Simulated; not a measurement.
# Ti3Nb (Pm-3m): a series of runs

The runs below take Ti3Nb through relaxation of cell and atoms, with PBEsol.

Program: an electronic-structure code. These are calculated values, not measurements. Logs are shortened: lines on timing, memory, paths and dates and some standing lists are left out, and cuts for length are marked.

**1. The crystal as given**

Symmetry: Pm-3m, No. 221, cubic system. Conventional cell: a = 4.133 Å, b = 4.133 Å, c = 4.133 Å, α = 90.00°, β = 90.00°, γ = 90.00°. Nb (site symmetry m-3m) has 12 Ti at 2.92 Å as nearest neighbours. Ti (site symmetry 4/mmm) has 4 Nb at 2.92 Å and 8 Ti at 2.92 Å as nearest neighbours.

The cell comes from a database or a generator and needn't be the stable form of this composition.

**2. Relaxation of cell and atoms, PBEsol, target pressure 10 GPa, at which the enthalpy is minimised**

File input.yaml:

```yaml
crystal:
  lattice:
    - [4.133433, 0.0, 0.0]
    - [0.0, 4.133433, 0.0]
    - [0.0, 0.0, 4.133433]
  atoms:
    - { symbol: Nb, position: [0.0, 0.0, 0.0] }
    - { symbol: Ti, position: [0.5, 0.5, 0.0] }
    - { symbol: Ti, position: [0.5, 0.0, 0.5] }
    - { symbol: Ti, position: [0.0, 0.5, 0.5] }
hamiltonian:
  xc: pbesol
  pseudopotentials: { kind: paw }
kpoints:
  mp_grid: { grid: [7, 7, 7] }
scf:
  occupations: { method: fermi_dirac, width: 0.05 }
output:
  forces: true
  stress: true
  eigenvalues: true
relax:
  f_tol: 0.01
  max_steps: 40
  cell: { stress_tol: 0.05, p_target: 10.0 }
```

Potentials or basis: built-in PAW.

Launch:

```sh
dft run input.yaml --threads 2 --pin off --max-ram 5632MiB --backend cpu --events-out ev --progress --plain --runs-dir out
```

What it wrote:

```text
Warning: RAYON_NUM_THREADS=2 ignored (pool sized by the plan → 2); use --threads N
Engine: dft, x86_64-unknown-linux-gnu
Pseudopotentials: kind: paw
Pseudopotential: Nb, paw, valence charge 13, recommended cutoff 420 eV (normal), Nb.paw
Pseudopotential: Ti, paw, valence charge 12, recommended cutoff 420 eV (normal), Ti.paw
Functional definition: PBEsol
  exchange = pbesol_x
  correlation = pbesol_c
Crystal: 4 atoms, lattice volume = 70.621 Å³
Basis set: ecut = 420 eV, 1357 PW (Γ), exchange–correlation on 60×60×60 points (8 copies of the dense FFT grid, shifted against one another)
Bands: 30, of which v1, the nominal top of the filled ones, is band 25 counted from 1 (24 counted from 0)
Symmetry: 48 space group operations
Space group: Pm-3m (ITA 221), of the structure as read, at distance tolerance 4.1e-5 Å
k-points: 20 of 343
Non-local potential: Nb, projectors of the file, l = 0: 3, l = 1: 2, l = 2: 2, l = 3: 1
Non-local potential: Ti, projectors of the file, l = 0: 3, l = 1: 2, l = 2: 3, l = 3: 1
PAW form: soft (Blöchl's): semilocal exchange-correlation on the pseudo side does not see the compensation charge
PAW frozen core: Nb, regenerated for the run's functional, and the local potential with it (the file was generated under x = pbe(κ = 0.804, μ = 0.2195149727645171), c = pbe(β = 0.06672455060314922))
PAW frozen core: Ti, regenerated for the run's functional, and the local potential with it (the file was generated under x = pbe(κ = 0.804, μ = 0.2195149727645171), c = pbe(β = 0.06672455060314922))
PAW one-centre angular grid: Nb, 590 points (default); XC on 64 Gauss nodes
PAW one-centre angular grid: Ti, 590 points (default); XC on 64 Gauss nodes
Initial density: superposition of atomic densities (neutral atoms: chi_scale 0, normalization atom), corrected by the library's trained network
Initial wavefunctions: pseudopotential atomic-orbital guess
Functional: x = pbesol(κ = 0.804, μ = 0.12345679012345678), c = pbesol(β = 0.046)
SCF iter   1: F=—  HF=-11916.781259 eV  |F-HF|=—  |Δ(HF+E_count)|=         —  Δρ=7.70e-3  dr2=3.92e-2  ethr=1.77e-3  ⟨swp⟩=4.2  Hψ=2273  notcnv=0
preconditioner: auto → Kerker (q_TF=auto, 2.567 Å⁻¹)  [metal: Δε(μ)=0.020 eV  Ē_g=2.653 eV  σ=0.050 eV  W_gap=0.10  n_scr=18 (ndim 8)  ℏωp=18.2 eV  f_vac=0.000  D(μ)=6.51/eV (n_scr^D=80)]
SCF iter   2: F=—  HF=-11916.771103 eV  |F-HF|=—  |Δ(HF+E_count)|=   1.02e-2  Δρ=3.67e-3  dr2=1.03e-2  ethr=8.01e-5  ⟨swp⟩=2.1  Hψ=977  notcnv=0
SCF iter   3: F=—  HF=-11916.768453 eV  |F-HF|=—  |Δ(HF+E_count)|=   2.65e-3  Δρ=6.04e-4  dr2=2.61e-4  ethr=2.10e-5  ⟨swp⟩=2.0  Hψ=862  notcnv=0
SCF iter   4: F=—  HF=-11916.768396 eV  |F-HF|=—  |Δ(HF+E_count)|=   5.71e-5  Δρ=1.56e-4  dr2=4.14e-5  ethr=5.33e-7  ⟨swp⟩=2.0  Hψ=747  notcnv=0
SCF iter   5: F=—  HF=-11916.768242 eV  |F-HF|=—  |Δ(HF+E_count)|=   1.54e-4  Δρ=4.64e-5  dr2=2.45e-6  ethr=8.45e-8  ⟨swp⟩=1.9  Hψ=698  notcnv=0
SCF iter   6: F=—  HF=-11916.768241 eV  |F-HF|=—  |Δ(HF+E_count)|=   7.40e-7  Δρ=1.19e-5  dr2=1.52e-7  ethr=5.00e-9  ⟨swp⟩=2.0  Hψ=752  notcnv=0
SCF iter   7: F=-11916.768241 eV  HF=-11916.768241 eV  |F-HF|=4.00e-11  |Δ(HF+E_count)|=   1.98e-8  Δρ=1.63e-6  dr2=1.17e-9  ethr=2.04e-10  ⟨swp⟩=4.2  Hψ=1863  notcnv=0
SCF 1 converged in 7 iterations: F = -11916.768241 eV  dr2 = 1.17e-9
relax step   1: F+E_penalty+E_count = -11916.76824113 eV  Δ(F+E_penalty+E_count) = +0.000e0 eV  max|allowed force component| = 2.953e-29 eV/Å  Δτ_max = 0.0000 Å  P = -5.033 GPa  Ω = 70.621 Å³  (7 SCF iters, dr2 threshold 1.00e-7 eV, accepted)
Crystal: 4 atoms, lattice volume = 60.788 Å³
Basis set: ecut = 420 eV, 1213 PW (Γ), exchange–correlation on 60×60×60 points (8 copies of the dense FFT grid, shifted against one another)
Initial density: handed on by an earlier stage of this run
Initial wavefunctions: those handed on with the density
iter 1 solved again at ethr=2.38e-4 eV; its pass at ethr=3.10e-3 eV (dr2=1.17e-1 eV) is discarded
SCF iter   1: F=—  HF=-11916.487033 eV  |F-HF|=—  |Δ(HF+E_count)|=         —  Δρ=8.94e-3  dr2=1.17e-1  ethr=2.38e-4  ⟨swp⟩=1.1  Hψ=3311  notcnv=0
preconditioner: auto → Kerker (q_TF=auto, 2.632 Å⁻¹)  [metal: Δε(μ)=0.056 eV  Ē_g=2.995 eV  σ=0.050 eV  W_gap=0.27  n_scr=18 (ndim 8)  ℏωp=19.6 eV  f_vac=0.000  D(μ)=4.36/eV (n_scr^D=56)]
SCF iter   2: F=—  HF=-11916.479978 eV  |F-HF|=—  |Δ(HF+E_count)|=   7.05e-3  Δρ=4.08e-3  dr2=2.27e-2  ethr=2.38e-4  ⟨swp⟩=2.2  Hψ=767  notcnv=0
SCF iter   3: F=—  HF=-11916.478729 eV  |F-HF|=—  |Δ(HF+E_count)|=   1.25e-3  Δρ=7.83e-4  dr2=3.49e-4  ethr=4.63e-5  ⟨swp⟩=2.1  Hψ=850  notcnv=0
SCF iter   4: F=—  HF=-11916.478696 eV  |F-HF|=—  |Δ(HF+E_count)|=   3.31e-5  Δρ=1.43e-4  dr2=1.46e-5  ethr=7.12e-7  ⟨swp⟩=2.0  Hψ=790  notcnv=0
SCF iter   5: F=—  HF=-11916.478693 eV  |F-HF|=—  |Δ(HF+E_count)|=   2.49e-6  Δρ=4.56e-5  dr2=1.79e-6  ethr=2.97e-8  ⟨swp⟩=2.6  Hψ=974  notcnv=0
SCF iter   6: F=-11916.478693 eV  HF=-11916.478693 eV  |F-HF|=9.22e-8  |Δ(HF+E_count)|=   4.90e-7  Δρ=1.16e-5  dr2=1.29e-7  ethr=8.16e-10  ⟨swp⟩=5.7  Hψ=2307  notcnv=0
SCF 2 converged in 6 iterations: F = -11916.478693 eV  dr2 = 1.29e-7
relax step   2: F+E_penalty+E_count = -11916.47869279 eV  Δ(F+E_penalty+E_count) = +2.895e-1 eV  max|allowed force component| = 1.016e-29 eV/Å  Δτ_max = 0.0000 Å  P = +16.952 GPa  Ω = 60.788 Å³  energy of the carried Pulay correction = +8.038e-4 eV  (6 SCF iters, dr2 threshold 4.00e-7 eV, accepted)
Crystal: 4 atoms, lattice volume = 63.587 Å³
Basis set: ecut = 420 eV, 1237 PW (Γ), exchange–correlation on 60×60×60 points (8 copies of the dense FFT grid, shifted against one another)
iter 1 solved again at ethr=2.63e-5 eV; its pass at ethr=3.10e-3 eV (dr2=1.29e-2 eV) is discarded
SCF iter   1: F=—  HF=-11916.704746 eV  |F-HF|=—  |Δ(HF+E_count)|=         —  Δρ=2.90e-3  dr2=1.29e-2  ethr=2.63e-5  ⟨swp⟩=1.0  Hψ=3201  notcnv=0
preconditioner: auto → Kerker (q_TF=auto, 2.612 Å⁻¹)  [metal: Δε(μ)=0.060 eV  Ē_g=2.889 eV  σ=0.050 eV  W_gap=0.29  n_scr=18 (ndim 8)  ℏωp=19.2 eV  f_vac=0.000  D(μ)=4.93/eV (n_scr^D=56)]
SCF iter   2: F=—  HF=-11916.704092 eV  |F-HF|=—  |Δ(HF+E_count)|=   6.54e-4  Δρ=1.27e-3  dr2=2.33e-3  ethr=2.63e-5  ⟨swp⟩=1.4  Hψ=615  notcnv=0
SCF iter   3: F=—  HF=-11916.704004 eV  |F-HF|=—  |Δ(HF+E_count)|=   8.82e-5  Δρ=2.54e-4  dr2=4.21e-5  ethr=4.75e-6  ⟨swp⟩=2.0  Hψ=744  notcnv=0
SCF iter   4: F=—  HF=-11916.703967 eV  |F-HF|=—  |Δ(HF+E_count)|=   3.65e-5  Δρ=4.77e-5  dr2=1.41e-6  ethr=8.60e-8  ⟨swp⟩=2.0  Hψ=788  notcnv=0
iter 5 did not close the SCF: its close was put off for the readings that it lacked (scf_convergence_deferred on its scf_iter line)
SCF iter   5: F=-11916.703967 eV  HF=-11916.703967 eV  |F-HF|=1.10e-7  |Δ(HF+E_count)|=   1.58e-7  Δρ=1.40e-5  dr2=1.74e-7  ethr=2.87e-9  ⟨swp⟩=2.6  Hψ=980  notcnv=0
SCF iter   6: F=-11916.703967 eV  HF=-11916.703967 eV  |F-HF|=4.39e-9  |Δ(HF+E_count)|=   4.70e-8  Δρ=3.00e-6  dr2=7.76e-9  ethr=3.56e-10  ⟨swp⟩=2.5  Hψ=1954  notcnv=0
SCF 3 converged in 6 iterations: F = -11916.703967 eV  dr2 = 7.76e-9
relax step   3: F+E_penalty+E_count = -11916.70396683 eV  Δ(F+E_penalty+E_count) = -2.253e-1 eV  max|allowed force component| = 1.374e-29 eV/Å  Δτ_max = 0.0000 Å  P = +9.117 GPa  Ω = 63.587 Å³  energy of the carried Pulay correction = +5.630e-4 eV  (6 SCF iters, dr2 threshold 4.00e-7 eV, accepted)
Crystal: 4 atoms, lattice volume = 63.259 Å³
iter 1 solved again at ethr=3.96e-7 eV; its pass at ethr=3.10e-3 eV (dr2=1.94e-4 eV) is discarded
SCF iter   1: F=—  HF=-11916.684480 eV  |F-HF|=—  |Δ(HF+E_count)|=         —  Δρ=3.25e-4  dr2=1.62e-4  ethr=3.96e-7  ⟨swp⟩=2.2  Hψ=3206  notcnv=0
preconditioner: auto → Kerker (q_TF=auto, 2.615 Å⁻¹)  [metal: Δε(μ)=0.062 eV  Ē_g=2.899 eV  σ=0.050 eV  W_gap=0.30  n_scr=18 (ndim 8)  ℏωp=19.2 eV  f_vac=0.000  D(μ)=4.80/eV (n_scr^D=56)]
SCF iter   2: F=—  HF=-11916.684451 eV  |F-HF|=—  |Δ(HF+E_count)|=   2.85e-5  Δρ=1.41e-4  dr2=2.77e-5  ethr=3.31e-7  ⟨swp⟩=1.6  Hψ=624  notcnv=0
SCF iter   3: F=—  HF=-11916.684450 eV  |F-HF|=—  |Δ(HF+E_count)|=   1.51e-6  Δρ=3.18e-5  dr2=9.23e-7  ethr=5.66e-8  ⟨swp⟩=2.0  Hψ=706  notcnv=0
iter 4 did not close the SCF: its close was put off for the readings that it lacked (scf_convergence_deferred on its scf_iter line)
SCF iter   4: F=-11916.684449 eV  HF=-11916.684449 eV  |F-HF|=1.49e-8  |Δ(HF+E_count)|=   1.17e-7  Δρ=7.11e-6  dr2=2.95e-8  ethr=1.88e-9  ⟨swp⟩=2.0  Hψ=719  notcnv=0
iter 5 did not close the SCF: its close was put off for the readings that it lacked (scf_convergence_deferred on its scf_iter line)
SCF iter   5: F=-11916.684449 eV  HF=-11916.684449 eV  |F-HF|=1.66e-9  |Δ(HF+E_count)|=   2.97e-9  Δρ=1.70e-6  dr2=2.45e-9  ethr=6.03e-11  ⟨swp⟩=2.1  Hψ=795  notcnv=0
SCF iter   6: F=-11916.684449 eV  HF=-11916.684449 eV  |F-HF|=4.00e-11  |Δ(HF+E_count)|=  8.00e-10  Δρ=3.43e-7  dr2=8.81e-11  ethr=5.00e-12  ⟨swp⟩=1.1  Hψ=1531  notcnv=0
SCF 4 converged in 6 iterations: F = -11916.684449 eV  dr2 = 8.81e-11
relax step   4: F+E_penalty+E_count = -11916.68444943 eV  Δ(F+E_penalty+E_count) = +1.952e-2 eV  max|allowed force component| = 5.246e-29 eV/Å  Δτ_max = 0.0000 Å  P = +9.959 GPa  Ω = 63.259 Å³  energy of the carried Pulay correction = +5.907e-4 eV  (6 SCF iters, dr2 threshold 4.00e-7 eV, accepted)
Basis set: ecut = 420 eV, 1237 PW (Γ), exchange–correlation on 54×54×54 points (8 copies of the dense FFT grid, shifted against one another)
Initial wavefunctions: pseudopotential atomic-orbital guess (no wavefunctions were taken with the density)
iter 1 solved again at ethr=1.07e-8 eV; its pass at ethr=3.10e-3 eV (dr2=5.23e-6 eV) is discarded
SCF iter   1: F=—  HF=-11916.683700 eV  |F-HF|=—  |Δ(HF+E_count)|=         —  Δρ=1.05e-4  dr2=8.26e-7  ethr=1.07e-8  ⟨swp⟩=3.2  Hψ=3974  notcnv=0
SCF iter   2: F=—  HF=-11916.683706 eV  |F-HF|=—  |Δ(HF+E_count)|=   5.78e-6  Δρ=5.51e-5  dr2=2.31e-7  ethr=1.68e-9  ⟨swp⟩=2.1  Hψ=1087  notcnv=0
SCF iter   3: F=—  HF=-11916.683706 eV  |F-HF|=—  |Δ(HF+E_count)|=   1.81e-7  Δρ=6.09e-6  dr2=4.65e-9  ethr=4.72e-10  ⟨swp⟩=2.8  Hψ=1068  notcnv=0
SCF iter   4: F=—  HF=-11916.683706 eV  |F-HF|=—  |Δ(HF+E_count)|=   3.27e-9  Δρ=9.18e-7  dr2=2.61e-10  ethr=9.50e-12  ⟨swp⟩=2.0  Hψ=760  notcnv=0
iter 5 did not close the SCF: its close was put off for the readings that it lacked (scf_convergence_deferred on its scf_iter line)
SCF iter   5: F=-11916.683706 eV  HF=-11916.683706 eV  |F-HF|=5.46e-12  |Δ(HF+E_count)|=  1.06e-10  Δρ=1.70e-7  dr2=1.23e-11  ethr=1.00e-12  ⟨swp⟩=1.1  Hψ=603  notcnv=0
SCF iter   6: F=-11916.683706 eV  HF=-11916.683706 eV  |F-HF|=3.64e-12  |Δ(HF+E_count)|=  3.64e-12  Δρ=1.80e-8  dr2=1.59e-13  ethr=1.00e-12  ⟨swp⟩=2.1  Hψ=1771  notcnv=0
SCF 5 converged in 6 iterations: F = -11916.683706 eV  dr2 = 1.59e-13
relax step   5: F+E_penalty+E_count = -11916.68370627 eV  Δ(F+E_penalty+E_count) = +7.432e-4 eV  max|allowed force component| = 4.917e-29 eV/Å  Δτ_max = 0.0000 Å  P = +9.970 GPa  Ω = 63.259 Å³  stress off target by 3.02e-2 GPa  SCF on the basis re-selected at this cell (its energy is not comparable with the rows above)  (6 SCF iters)
basis re-selected at this cell: Δ(F+E_penalty+E_count) = +7.432e-4 eV, ΔP = +0.011 GPa vs the last step (what re-selecting the basis moved, of the pressure what is left beyond the Pulay correction that the steps carried, after the strain that the cell walked since its last selection, with what the two solves' SCF thresholds leave and, on support functions, any second-order correction that the steps lacked; it is no measure of the basis error at this ecutwfc). The dense FFT grid was sized anew with the basis: this SCF ran on 27×27×27 points, the steps before it on 30×30×30, so part of this shift can come from that change (see relax.cell in the input reference). This SCF's stress stands 3.02e-2 GPa from its target on what of the cell is left free (relax.cell.stress_tol is 5.00e-2 GPa) and its largest allowed force component is 4.92e-29 eV/Å (relax.f_tol is 1.00e-2 eV/Å): within both
SCF converged after 6 iterations
Free energy (F): -11916.683706 eV
Harris-Foulkes:  -11916.683706 eV  (|F-HF|=3.64e-12)
Internal energy: -11916.641904 eV  (E = F + TS)
E sigma→0 (E₀):  -11916.662805 eV
Entropy (-TS):   -0.041802 eV (-10.450 meV/atom)
Fermi energy:    16.238571 eV
--- Per-component energies (eV) ---
  E_band       = -449.599232
  E_kinetic    = 1224.041010
  E_local      = -2903.057130  (includes V_loc(G=0)·N_el)
  E_nonlocal   = 151.371845
  E_hartree    = 1141.607492
  E_xc         = -468.380787
  E_vxc        = -582.102724  (∫ρ·V_xc dr)
  E_paw        = -6086.907225  (= ΣΔE_a)
  E_vpaw       = -623.067606  (= ΣTr[D̂ρ^β])
  E_aug_tail   = 0.000389  (compensation charges beyond the density's cutoff)
  E_ewald      = -4975.924361
  E_core_change = 0.606862  (= ΣΔE_core)
  E_smearing   = -0.041802  (= −TS)
  E_closure    = 0.000000  (closes the sum)
  Σ components = -11916.683706   (vs F -11916.683706, Δ=0.00e0)
--- Forces (eV/Å), atoms counted from 1 ---
  atom   1  Nb     0.00000000    -0.00000000     0.00000000
  atom   2  Ti     0.00000000     0.00000000    -0.00000000
  atom   3  Ti     0.00000000    -0.00000000     0.00000000
  atom   4  Ti    -0.00000000     0.00000000    -0.00000000
  max |Σ_I F_I| component: 7.26e-29 eV/Å
--- Stress (GPa, compression-positive) ---
        9.969805       0.000000      -0.000000
        0.000000       9.969805      -0.000000
       -0.000000      -0.000000       9.969805
  P = ⅓ Tr σ = 9.9698 GPa (99.698 kbar)
--- Band table (eV; the first three rows and the last of 20) ---
  k-point 0: bands = ["-40.0478", "-39.8543", "-39.8543", "-37.8395", "-16.7078", "-16.7078", "-16.7078", "-16.2817", "-16.2817", "-16.2817", "-16.0578", "-16.0578", "-16.0578", "-13.9409", "-13.9409", "-13.9409", "9.8825", "12.4831", "12.4831", "13.2736", "13.6606", "13.6606", "13.6606", "16.9699", "16.9699", "16.9699", "19.0432", "19.0432", "19.8193", "19.8193"]
  k-point 1: bands = ["-40.0386", "-39.8624", "-39.8541", "-37.8408", "-16.6852", "-16.6852", "-16.6736", "-16.2889", "-16.2889", "-16.2849", "-16.0855", "-16.0684", "-16.0684", "-13.9649", "-13.9496", "-13.9496", "10.1380", "12.6497", "12.6590", "13.4146", "13.7803", "13.8206", "13.8206", "16.7536", "17.0927", "17.0927", "18.7265", "18.7265", "18.8274", "19.1007"]
  k-point 2: bands = ["-40.0139", "-39.8848", "-39.8538", "-37.8436", "-16.6246", "-16.6246", "-16.5790", "-16.3182", "-16.3182", "-16.2923", "-16.1650", "-16.0889", "-16.0889", "-14.0191", "-13.9692", "-13.9692", "10.8512", "12.9411", "13.1117", "13.8295", "14.1248", "14.2876", "14.2876", "16.2017", "17.3275", "17.3275", "17.5098", "17.5098", "17.9974", "18.2783"]
  k-point 19: bands = ["-39.9202", "-39.9110", "-39.9110", "-37.8470", "-16.8218", "-16.7099", "-16.7099", "-16.7007", "-16.0948", "-16.0948", "-16.0858", "-16.0467", "-16.0467", "-13.9515", "-13.9360", "-13.9360", "12.8380", "12.9502", "12.9502", "13.5238", "16.3267", "16.3267", "16.4918", "16.8591", "16.8591", "16.9275", "16.9284", "16.9284", "17.0185", "17.1960"]
--- Relaxed structure (4 steps of the walk, 4 accepted, 1 SCFs on fresh bases) ---
  F+E_penalty+E_count = -11916.68370627 eV   max|allowed force component| = 4.917e-29 eV/Å   (the final SCF, on the basis selected at the relaxed cell)
  cell:  # Å, volume = 63.2586 Å³
    - [3.9844947654362564, 1.1635826747339549e-33, -1.7333369499485123e-33]
    - [1.1635826747339549e-33, 3.9844947654362564, 0.0]
    - [-1.7333369499485123e-33, 0.0, 3.9844947654362564]
  atoms:
    - { symbol: Nb, position: [-9.221720415634603e-36, -2.4830247609563365e-49, -2.1840916773822136e-36] }
    - { symbol: Ti, position: [0.5000000000000001, 0.5000000000000001, 4.610860207804631e-36] }
    - { symbol: Ti, position: [0.5000000000000001, 1.1648488946035226e-35, 0.5000000000000001] }
    - { symbol: Ti, position: [-1.892879453730213e-35, 0.5000000000000001, 0.5000000000000001] }
```

Wall time 4.9 s (2 threads of Intel Xeon 6975P-C (Granite Rapids), shared host); peak memory 0.41 GiB.

Results:

- Free energy: -11916.6837 eV
- Relaxed volume: 15.81 Å³/atom
- Relaxed cell: a = 3.984 Å, b = 3.984 Å, c = 3.984 Å, α = 90.00°, β = 90.00°, γ = 90.00°
- Space group after relaxing (to 0.05 Å): Pm-3m (No. 221)
- Energy change on relaxing (the enthalpy is what falls): +21.1 meV/atom
- Ionic steps: 5
- Pressure after relaxing: 10.0 GPa
- Band gap on the k mesh: none (metal or under the smearing width)

The path:
```csv
step,energy change (eV),largest force (eV/Å),volume (Å³)
1,0.0000,0.0000,70.62
2,0.2895,0.0000,60.79
3,0.0643,0.0000,63.59
4,0.0838,0.0000,63.26
5,0.0845,0.0000,63.26
```

Final structure:
```
Nb Ti
1.0
     3.98449    0.00000    0.00000
     0.00000    3.98449    0.00000
     0.00000    0.00000    3.98449
Nb Ti
1 3
Direct
  0.00000 0.00000 0.00000
  0.50000 0.50000 0.00000
  0.50000 0.00000 0.50000
  0.00000 0.50000 0.50000
```

Caveat: the plane-wave basis is chosen anew once the cell has moved, so the energies of steps on either side of that aren't comparable; the PAW data sets come from PBE, with cores solved anew for the run's functional, which leaves a small shift of forces and pressure.

[end of part 1 of 2]
